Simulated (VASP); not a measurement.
# Response to an epitaxial strain: EDIFFG in 9 materials

VASP 6.6.1, response to an epitaxial strain. Wanted: D ln c / d ln a, c relaxed at each in-plane lattice within 0.03 d ln c / d ln a; biaxial modulus within 3 %.

Each entry is the loosest tested value from which on all tighter ones lie within half of the tolerance of the tightest run of that material's series.

In 6 of the 9 materials the D ln c / d ln a, c relaxed at each in-plane lattice asks for a tighter value than the biaxial modulus, and in 3 both need the same.

| Material | Functional | D ln c / d ln a, c relaxed at each in-plane lattice: EDIFFG | Biaxial modulus: EDIFFG |
|---|---|---|---|
| AgI (P6_3mc) | PBE | -0.002 | -0.002 |
| HfS₂ (P-3m1) | PBE+D3(BJ) | -0.005 | ≤ -0.05 |
| CdSe (P6_3mc) | PBE+D3(BJ) | -0.005 | ≤ -0.05 |
| BP (F-43m) | PBEsol | -0.005 | ≤ -0.05 |
| AlP (F-43m) | LDA | -0.01 | -0.02 |
| ZnS (P6_3mc) | PBEsol | -0.01 | ≤ -0.05 |
| BaS (Fm-3m) | LDA | -0.01 | ≤ -0.05 |
| MgTe (F-43m) | PBE+D3(BJ) | -0.02 | -0.02 |
| BaTiO₃ (Pm-3m) | PBE | -0.02 | -0.02 |

A ≤ means that even the loosest run tried was enough; a > means that the value before the tightest run was still off, so the need isn't settled.

Timing: 9 timed runs behind this (inputs of 3 to 8 atoms) took 21 to 96 min of wall time each (median 60 min), on 4 MPI ranks of various AMD EPYC and Intel Xeon processors. For example: LDA relaxation (2 runs, 8 atoms), 21 to 60 min each; PBE relaxation (2 runs, 4 to 5 atoms), 87 to 96 min each. This isn't a like-for-like benchmark. The hosts were shared, so the times are rough.
